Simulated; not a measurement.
A sound run on MnRh (P4/mmm), field of 200 T on the spins (DFT, PBE, all-electron LAPW, scalar-relativistic):

```yaml
crystal:
  lattice:
    - [2.7789296501, 0.0, 0.0]
    - [0.0, 2.7789296501, 0.0]
    - [0.0, 0.0, 3.56]
  atoms:
    - { symbol: Mn, position: [0.0, 0.0, 0.0], spin: 3.3 }
    - { symbol: Rh, position: [0.5, 0.5, 0.5] }
magnetization:
  spin_polarized: true
  magnetic_field: 200
kpoints:
  mp_grid: { grid: [12, 12, 9] }
scf:
  occupations: { method: fermi_dirac, width: 0.05 }
  convergence: { dr2_threshold: 1.0e-10 }
  lower_state_search: "off"
hamiltonian:
  xc: pbe
  pseudopotentials: { kind: all_electron, lapw: { basis_error: 0.001 } }
output:
  forces: true
  stress: true
  eigenvalues: false
```

It converged in 19 iterations. Site moments (μB): Mn1 3.33, Rh2 0.11. Cell moment 3.47 μB. Pressure 1.00 GPa.

The input is then changed, output keys apart:

```diff
-  magnetic_field: 200
+  spin_orbit: true
+  max_iter: 50
-  pseudopotentials: { kind: all_electron, lapw: { basis_error: 0.001 } }
+  pseudopotentials: { kind: nc }
```

**Question.** What happens?

**Answer.** The program refused the input. The fault put in on purpose is spin-orbit coupling on scalar files; the log may name another complaint first.
```
Error: 2 input errors — fix all and re-run
  1. inconsistent input (magnetization.spin_orbit, magnetization.noncollinear): true requires noncollinear: true — spin–orbit coupling acts on 2-spinor wavefunctions; set both flags
  2. inconsistent input (magnetization.spin_orbit, hamiltonian.pseudopotentials.kind): true requires a fully-relativistic hamiltonian.pseudopotentials.kind (nc_fr or paw_fr), or kind: all_electron without datasets and paw, which then solves Dirac's equation on LAPW. paw_fr resolves this project's PAW files (source: dft) by j as it reads them
```
